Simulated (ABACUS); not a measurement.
TaCuN2 under changes of volume

One of the cells (12.377 Å³/atom); the others are scaled copies at fixed shape and fractional positions:

```
CELL_PARAMETERS angstrom
1.56800 0.90529 5.81267
-1.56800 0.90529 5.81267
0.00000 -1.81057 5.81267
ATOMIC_POSITIONS crystal
Ta 0.50000 0.50000 0.50000
Cu 0.00000 0.00000 0.00000
N 0.88100 0.88100 0.88100
N 0.11900 0.11900 0.11900
```

```yaml
Program: ABACUS 3.10.1
Functional: PBEsol
Potentials_or_basis: PseudoDojo NC SR 0.4.1 PBEsol standard
Cutoff: 1252 eV
Density_cutoff: 5007 eV
Basis: plane waves
k_mesh: 10 × 10 × 10
Occupations: fermi-dirac, width 0.05 eV
Spin: no spin polarisation
```

| volume (Å³/atom) | energy over the lowest point (meV/atom) | pressure (GPa) | largest force (eV/Å) |
| --- | --- | --- | --- |
| 11.634 | 161.41 | 35.4 | 7.726 |
| 11.881 | 112.11 | 28.5 | 7.231 |
| 12.129 | ? | ? | ? |
| 12.377 | 42.97 | 16.6 | 6.323 |
| 12.624 | 21.32 | 11.5 | 5.907 |
| 12.872 | 7.23 | 6.8 | 5.514 |
| 13.119 | 0.00 | 2.6 | 5.143 |

Problem. What does the run at 12.129 Å³/atom give?

Solution. Energy over the lowest point 72.95 meV/atom; pressure 22.3 GPa; largest force 6.764 eV/Å.

Worked out: A Birch-Murnaghan fit of order 3 (a polynomial in V^(-2/3)) to the other rows has its minimum at 13.29 Å³/atom, just outside them, with B0 = V·E''(V) = 200 GPa and B' = 4.3 at fixed shape and positions, which overstates the stiffness. It gives 72.91 meV/atom at 12.129 Å³/atom, against the run's 72.95, and -dE/dV = 22.3 GPa, against 22.3.

Energies are extrapolated to zero smearing.

Caveats: forces of over 1 eV/Å show positions far from the minimum, so gaps and moduli don't describe the material at rest.

Cost: 7 timed runs behind this (PBEsol equation of state; inputs of 4 atoms) needed 96 s to 1.9 min of wall time each (median 1.7 min), on 4 MPI ranks of AMD EPYC 9R45 (Zen 5). Launch command: `OMP_NUM_THREADS=1 mpirun -np 4 abacus > log`. The hosts were shared with other jobs.
